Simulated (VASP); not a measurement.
CaCo2As2:

```
CELL_PARAMETERS angstrom
-2.00436 2.00436 5.04701
2.00436 -2.00436 5.04701
2.00436 2.00436 -5.04701
ATOMIC_POSITIONS crystal
As 0.63652 0.63652 0.00000
As 0.36348 0.36348 0.00000
Co 0.25000 0.75000 0.50000
Co 0.75000 0.25000 0.50000
Ca 0.00000 0.00000 0.00000
```

The cell is a database's computed one.

Base run:

```yaml
Program: VASP 6.6.1
Functional: PBEsol
Potentials_or_basis: VASP PAW PBE potentials, release 64 (As, Co, Ca_sv)
Cutoff: 520 eV
k_mesh: 7 × 7 × 7
Occupations: fermi-dirac, width 0.05 eV
Spin: collinear spin, ferromagnetic start
Starting_moments: "[0.0, 0.0, 3.5, 3.5, 0.0] μB"
```

Its results: band gap on the k mesh none (metal or under the smearing width); pressure -2.3 GPa; largest force 0.146 eV/Å.

Question: The run is repeated on the same cell with these changes: spin from collinear spin, ferromagnetic start to no spin polarisation; further incar settings from ALGO = Fast; EDIFF = 1e-07; NBANDS = 31 to ALGO = Fast; EDIFF = 1e-07; NBANDS = 27. What comes out?

Answer: Band gap on the k mesh none (metal or under the smearing width); pressure -2.9 GPa; largest force 0.091 eV/Å.

Caveats: the PAW data sets were made with another functional, which shifts forces and pressure a little.

Run times: of two timed runs behind this (PBEsol single point; inputs of 5 atoms), the shorter took 3.1 min of wall time and the longer 5.6 min, on one MPI rank of Intel Xeon 6975P-C (Granite Rapids). Launch command: `mpirun -np 1 vasp_std > vasp.out`. The hosts were shared with other jobs, which can slow a run.
